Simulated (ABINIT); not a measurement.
A calculation with ABINIT 10.8.3 (patched build) of TaP (native input, structure typed inline):

run.abi

```
# Pseudopotentials
pp_dirpath "./"
pseudos "Ta.GGA_PBE-JTH.xml, P.GGA_PBE-JTH.xml"

# Structure
acell 3*1.0
rprim
    -3.1416689263     3.1416689263    10.7727551424
     3.1416689263    -3.1416689263    10.7727551424
     3.1416689263     3.1416689263   -10.7727551424
ntypat 2
znucl 73 15
natom 4
typat 1 1 2 2
xred
     0.7495844200     0.7495844200     0.0000000000
     0.4995844200     0.9995844200     0.5000000000
     0.1664175700     0.1664175700     0.0000000000
     0.9164175700     0.4164175700     0.5000000000

# Plane-wave basis
ecut 20.0
pawecutdg 40.0

# k points
kptopt 1
ngkpt 11 11 11
nshiftk 1
shiftk 0.0 0.0 0.0

# Exchange and correlation
ixc 11

# Bands and occupations
nband 22
occopt 3
tsmear 0.05 eV

# SCF cycle
nstep 100
tolvrs 1.0e-9

# Output
iomode 3
prtwf 0
prtden 0
prteig 0
prtebands 0
enunit 1
```

Potentials or basis: JTH PAW PBE v2.0.

Run with:

```sh
$ abinit run.abi > log 2>&1
```

The cell is a database's computed one.

Question: Write the same calculation in another form: ASE script, structure typed inline.

Answer: As run:

File run.py:

```python
import json, os
import numpy as np
from ase.units import GPa
from ase.calculators.abinit import Abinit, AbinitProfile
from ase import Atoms

atoms = Atoms(['Ta', 'Ta', 'P', 'P'],
              cell=[[-1.6624996, 1.6624996, 5.70069652], [1.6624996, -1.6624996, 5.70069652], [1.6624996, 1.6624996, -5.70069652]],
              scaled_positions=[[0.74958442, 0.74958442, 0.0], [0.49958442, 0.99958442, 0.5], [0.16641757, 0.16641757, 0.0], [0.91641757, 0.41641757, 0.5]],
              pbc=True)

profile = AbinitProfile(command='abinit', pp_paths=[os.path.abspath('pseudos')])
params = dict(
    pps='pawxml', xc='PBE',
    ecut=544.2277,
    pawecutdg=1088.4554,
    kptopt=1,
    ngkpt=[11, 11, 11],
    nshiftk=1,
    shiftk=[0.0, 0.0, 0.0],
    ixc=11,
    nband=22,
    occopt=3,
    tsmear=0.05,
    nstep=100,
    tolvrs=1e-09,
    prtwf=0,
    prtden=0,
)

atoms.calc = Abinit(profile=profile, directory='run', **params)
energy = atoms.get_potential_energy()
forces = atoms.get_forces()
stress = atoms.get_stress()
print(f'energy {energy:.6f} eV')
print('forces (eV/A)')
print(np.round(forces, 5))
print('stress (GPa, Voigt, tension positive)', np.round(stress / GPa, 4))
json.dump(dict(energy=energy, forces=forces.tolist(), stress=stress.tolist(), cell=atoms.cell.tolist(), frac=atoms.get_scaled_positions(wrap=False).tolist()), open('results.json', 'w'))
```

Potentials or basis: JTH PAW PBE v2.0.

Launch:

```bash
$ python run.py
```

Both were run:

|  | native input, structure typed inline | ASE script, structure typed inline |
| --- | --- | --- |
| Pressure | 1.5 GPa | 1.5 GPa |
| Largest force | 0.012 eV/Å | 0.012 eV/Å |
| Band gap on the k mesh | none (metal or under the smearing width) | none (metal or under the smearing width) |
| Valence electrons inside the program's atomic spheres | Ta 10.61; P 1.62 | Ta 10.61; P 1.62 |

Keys that steer only the numerical path or the files written may differ.

Two timed runs behind this (PBE single point; inputs of 4 atoms) took 5.4 min of wall time each, on one thread of Intel Xeon Platinum 8488C (Sapphire Rapids). The hosts were shared with other jobs.
